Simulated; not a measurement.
# ScGe: the effect of target pressure

Crystal: ScGe.

```
Ge Sc
1.0
     2.00485   -5.05084    0.00000
     2.00485    5.05084    0.00000
     0.00000    0.00000    3.77495
Ge Sc
2 2
Direct
  0.41049 0.58951 0.75000
  0.58951 0.41049 0.25000
  0.13699 0.86301 0.75000
  0.86301 0.13699 0.25000
```

The cell comes from a database or a generator and needn't be the stable form of this composition.

Alike in all runs:

```yaml
Program: an electronic-structure code
Task: relaxation of cell and atoms
Functional: r2SCAN
Potentials_or_basis: built-in PAW
Cutoff: "500 eV (not typed: the program's choice for these potentials)"
k_mesh: 7 × 7 × 7
Occupations: fermi-dirac, width 0.05 eV
Spin: no spin polarisation
```

Each run relaxes the cell or the atoms first.

| target pressure | relaxed volume (Å³/atom) |
| --- | --- |
| 0 GPa | 19.07 |
| 2 GPa | 18.69 |
| 5 GPa | 18.19 |
| 10 GPa | 17.49 |
| 20 GPa | 16.39 |
| 30 GPa | ? |

Task: What does the run with target pressure 30 GPa give?

Result: Relaxed volume 15.56 Å³/atom.

Worked out: In Murnaghan's law V^(-B') rises as a straight line in P. The other rows fit best with B' = 3.9, V0 = 19.07 Å³/atom and B0 = 97 GPa, which gives 15.57 Å³/atom at 30 GPa, against the run's 15.56.

Caveats: the plane-wave basis is chosen anew once the cell has moved, so the energies of steps on either side of that aren't comparable; the PAW data sets come from PBE, with cores solved anew for the run's functional, which leaves a small shift of forces and pressure; the volume moved by over 15 % (some runs).

Cost: 6 timed runs behind this (r2SCAN cell relaxation; inputs of 4 atoms) needed 55 to 85 s of wall time each (median 78 s), on 2 threads of Arm Neoverse V1. Launch command: `dft run input.yaml --threads 2 --pin off --max-ram 5632MiB --backend cpu --events-out ev --progress --plain --runs-dir out`. The hosts were shared, so the times are rough. The program was a development build.
